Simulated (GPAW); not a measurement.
A run of GPAW 26.7.0 is set up as follows.

The input run.py:

```python
from ase import Atoms
from ase.eos import EquationOfState
from ase.io import Trajectory
from ase.units import GPa
from ase.parallel import parprint
from gpaw import GPAW, PW

atoms = Atoms(['W', 'Nb'],
              cell=[[1.61742925, -2.2736268592, 0.0],
                    [1.61742925, 2.2736268592, 0.0],
                    [0.0, 0.0, 4.5984946638]],
              scaled_positions=[[0.5, 0.5, 0.5],
                                [0.0, 0.0, 0.0]],
              pbc=True)

traj = Trajectory('eos.traj', 'w')
volumes, energies = [], []
for x in [0.94, 0.96, 0.98, 1.0, 1.02, 1.04, 1.06]:
    a = atoms.copy()
    a.set_cell(atoms.cell * x**(1 / 3), scale_atoms=True)
    calc = GPAW(mode=PW(600),
                xc='MGGA_X_R2SCAN+MGGA_C_R2SCAN',
                kpts={'size': (8, 8, 5), 'gamma': True},
                occupations={'name': 'fermi-dirac', 'width': 0.05},
                nbands=26,
                convergence={'density': 1e-05, 'energy': 1e-05},
                maxiter=150,
                txt=f'eos-{x:.2f}.txt')
    a.calc = calc
    energies.append(a.get_potential_energy(force_consistent=True))
    volumes.append(a.get_volume())
    p = -a.get_stress()[:3].mean() / GPa
    calc.write(f'eos-{x:.2f}.gpw')
    traj.write(a)
    parprint(f'{x:.2f} {volumes[-1]:10.4f} A^3 {energies[-1]:14.6f} eV {p:9.3f} GPa', flush=True)

v0, e0, B = EquationOfState(volumes, energies, eos='birchmurnaghan').fit()
parprint(f'V0 = {v0:.4f} A^3, E0 = {e0:.6f} eV, B0 = {B / GPa:.2f} GPa')
```

Potentials or basis: GPAW PAW data sets (gpaw-data 1.2.1), pw.

Launch:

```console
$ OMP_NUM_THREADS=1 mpirun -n 4 gpaw python run.py
```

Task: Predict the equilibrium volume.

Result: 16.85 Å³/atom (rough: see the caveat).

Task: What does it give for the bulk modulus at fixed shape and positions?

Result: 242 GPa (rough).

Energy against volume, from the lowest point:
```
volume (Å³/atom)  energy (meV/atom)
          15.896              44.45
          16.234              17.75
          16.572               3.30
          16.911               0.00
          17.249               6.81
          17.587              22.78
          17.925              46.93
```

Caveat: the cell was scaled at fixed shape and fractional positions, which overstates the stiffness of a crystal with free parameters, most of all of layers and chains; the PAW data sets were made with another functional, which shifts forces and pressure a little. The run has no spin-orbit coupling, so splittings on W are missing.

Timing: a run of the r2SCAN equation of state behind this (2 atoms in its input) needed 3.3 min of wall time on 4 MPI ranks of Arm Neoverse V1. The host was shared with other jobs, which can slow a run.
